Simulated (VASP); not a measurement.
CsAuBr3:

```
Au Cs Br
1.0
    -3.87960    3.87960    5.65395
     3.87960   -3.87960    5.65395
     3.87960    3.87960   -5.65395
Au Cs Br
2 2 6
Direct
  0.50000 0.50000 0.00000
  0.00000 0.00000 0.00000
  0.25000 0.75000 0.50000
  0.75000 0.25000 0.50000
  0.28780 0.28780 0.00000
  0.71220 0.71220 0.00000
  0.77800 0.22200 0.00000
  0.77800 0.77800 0.55600
  0.22200 0.77800 0.00000
  0.22200 0.22200 0.44400
```

* Program: VASP 6.6.1
* Task: relaxation of cell and atoms
* Functional: BLYP
* Dispersion: D3(BJ)
* Potentials or basis: VASP PAW PBE potentials, release 64 (Au, Cs_sv, Br)
* Cutoff: 600 eV
* k mesh: 4 × 4 × 4
* Occupations: fermi-dirac, width 0.05 eV
* Spin: no spin polarisation

At the start: pressure 2.3 GPa; volume 34.04 Å³/atom.

**Question.** Where does the relaxation end?

**Answer.** Over 10 steps the energy falls by 27.7 meV/atom and the volume is 34.50 Å³/atom (+1.3 %); space group I4/mmm (No. 139, to 0.05 Å).

The path:
```csv
step,energy change (eV),largest force (eV/Å),pressure (GPa),volume (Å³)
1,0.0000,1.0336,2.34,340.40
2,-0.2113,0.0545,-0.95,365.43
3,-0.2301,0.1963,-0.31,359.38
4,-0.2441,0.1652,-0.24,356.60
5,-0.2705,0.1337,0.02,348.32
6,-0.2421,0.1967,0.80,332.15
7,-0.2739,0.1450,0.18,344.25
8,-0.2755,0.0615,-0.17,345.97
9,-0.2766,0.0163,-0.02,345.29
10,-0.2767,0.0086,-0.02,344.96
```

Final structure:
```
Au Cs Br
1.0
    -3.89335    3.89335    5.68938
     3.89335   -3.89335    5.68938
     3.89335    3.89335   -5.68938
Au Cs Br
2 2 6
Direct
  0.50000 0.50000 0.00000
  0.00000 0.00000 0.00000
  0.25000 0.75000 0.50000
  0.75000 0.25000 0.50000
  0.28069 0.28069 0.00000
  0.71931 0.71931 0.00000
  0.76892 0.23108 0.00000
  0.76892 0.76892 0.53785
  0.23108 0.76892 0.00000
  0.23108 0.23108 0.46215
```

Caveat: the PAW data sets were made with another functional, which shifts forces and pressure a little.

The BLYP+D3(BJ) cell relaxation behind this (10 atoms in its input) took 28 min of wall time on one MPI rank of Intel Xeon 6975P-C (Granite Rapids). Launch command: `mpirun -np 1 vasp_std > vasp.out`. The host was shared with other jobs.
